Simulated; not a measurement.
**Tetragonal deformation path in NbIr**

The calculation used an electronic-structure code, DFT LDA, scalar-relativistic, plane waves, PAW. Settings: plane waves to 420 eV, k-mesh 18×18×14 (Γ-centred), Gaussian smearing 0.15 eV. Spin–orbit coupling is left out, which can shift energies with elements as heavy as these. No spin polarisation. Energies are free energies at this smearing, counted from the undisturbed cell; pressure is positive in compression.

The undisturbed cell (as given, not relaxed at this level; it stands at -6.7 GPa, and it needn't be the usual structure):

```yaml
crystal:
  lattice:
    - [2.84800, 0.00000, 0.00000]
    - [0.00000, 2.84800, 0.00000]
    - [0.00000, 0.00000, 3.86300]
  atoms:
    - { symbol: Nb, position: [0.50000, 0.50000, 0.50000] }
    - { symbol: Ir, position: [0.00000, 0.00000, 0.00000] }
```

At fixed volume and fractional coordinates, lengths along (0.000, 0.000, 1.000) are scaled against those across it; ρ is that ratio over its starting value. The cell is metallic on the mesh throughout.

| ρ | ΔE (meV/atom) |
| --- | --- |
| 0.850 | 180.7 |
| 0.920 | 52.7 |
| 1.000 | 0.0 |
| 1.200 | 217.6 |

(1) Predict the pressure (GPa) at each point.

Results:

(1)
```tsv
ρ	pressure (GPa)
0.850	-2.4
0.920	-4.9
1.000	-6.7
1.200	-6.0
```

Cost: 4 of the runs behind this (LDA single point; inputs of 2 atoms) needed 11 to 22 s of wall time each, on one thread (processor not recorded). The program was a development build.
